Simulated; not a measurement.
A plane-wave DFT run (scalar-relativistic PAW potentials unless the input names others): input and command.

```yaml
crystal:
  lattice:
    - [3.7979854337, 0.0, 0.0]
    - [0.0, 3.7979854337, 0.0]
    - [0.0, 0.0, 5.0249434621]
  atoms:
    - { symbol: V, position: [0.0, 0.0, 0.0066181357], spin: 0.75 }
    - { symbol: Pb, position: [0.5, 0.5, 0.5860773113] }
    - { symbol: O, position: [0.5, 0.0, 0.8811252085] }
    - { symbol: O, position: [0.0, 0.5, 0.8811252085] }
    - { symbol: O, position: [0.0, 0.0, 0.335054136] }
basis:
  ecutwfc: 420
kpoints:
  mp_grid: { grid: [10, 10, 8] }
hamiltonian:
  xc: pbe
scf:
  occupations: { method: fermi_dirac, width: 0.3 }
  n_extra_bands: 0
  max_iter: 75
output:
  forces: true
  eigenvalues: true
  stress: true
magnetization:
  spin_polarized: true
```

```bash
dft run input.yaml --threads 1 --pin off --max-ram 2560MiB --backend cpu --events-out ev --progress --plain --runs-dir out
```

What will the program do with this input?

The program refuses it, because of too few bands (scf.n_extra_bands: not typed → 0). Also changed, but not at fault: scf.occupations: {"method": "gaussian", "width": 0.1} → {"method": "fermi_dirac", "width": 0.3}. With the sound run's settings it is accepted.

Abridged log:
```
Error: inconsistent input (scf.n_extra_bands, scf.occupations.method): n_bands = 23 leaves no empty band above the 23 bands per channel that the deck's 45 electrons occupy, and the occupations search for the Fermi level (a smearing at a finite width, or tetrahedra): a level found among occupied bands alone can fill a metal as an insulator; raise scf.n_extra_bands until at least 24 bands are solved (omitted, it auto-derives to 30) (see scf.n_extra_bands in the input reference)
```